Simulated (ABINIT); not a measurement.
Input of an ABINIT 10.8.3 (patched build) run:

run.abi

```
# Pseudopotentials
pp_dirpath "./"
pseudos "Ba.GGA_PBE-JTH.xml, O.GGA_PBE-JTH.xml"

# Structure
acell 3*1.0 Angstrom
rprim
    -1.9008000000     1.9008000000     3.3893000000
     1.9008000000    -1.9008000000     3.3893000000
     1.9008000000     1.9008000000    -3.3893000000
ntypat 2
znucl 56 8
natom 3
typat 1 2 2
xred
     0.0154330000     0.0004580000     0.0155080000
     0.6212710000     0.6158260000     0.0049900000
     0.4011270000     0.3992360000     0.0149390000
chkprim 0
chksymtnons 0
tolsym 1.0e-6

# Plane-wave basis
ecut 625.861884 eV
pawecutdg 45.0

# k points
kptopt 1
ngkpt 10 10 10
nshiftk 1
shiftk 0.0 0.0 0.0

# Exchange and correlation
ixc 11

# Bands and occupations
nband 15
occopt 3
tsmear 0.00183747

# SCF cycle
nstep 100
tolvrs 1.0e-9

# Output
iomode 3
prtwf 0
prteig 0
prtebands 0
enunit 2
prtden 1
prtvha 1
prtvclmb 1
prtpot 1
```

Potentials or basis: JTH PAW PBE v2.0.

Command:

```bash
$ abinit run.abi > log 2>&1
```

Q: Estimate the largest force.

A: 0.715 eV/Å.

Q: Estimate the band gap on the k mesh.

A: 2.32 eV, direct.

Q: Estimate the pressure.

A: 3.5 GPa.

Stress tensor (GPa, compression positive):
```
 4.05 -0.02  0.18
-0.02  4.06  0.07
 0.18  0.07  2.41
```

Caveat: this set's barium file shifts pressures by 1.5 GPa and gaps by 0.1 eV against other sets; spin-orbit coupling is left out, which moves the levels of the heavy elements. A k mesh can miss the band edges.

Time and hardware: the PBE single point behind this (3 atoms in its input) took 8.4 min of wall time on one thread of Arm Neoverse V1. The host was shared, so the time is rough.
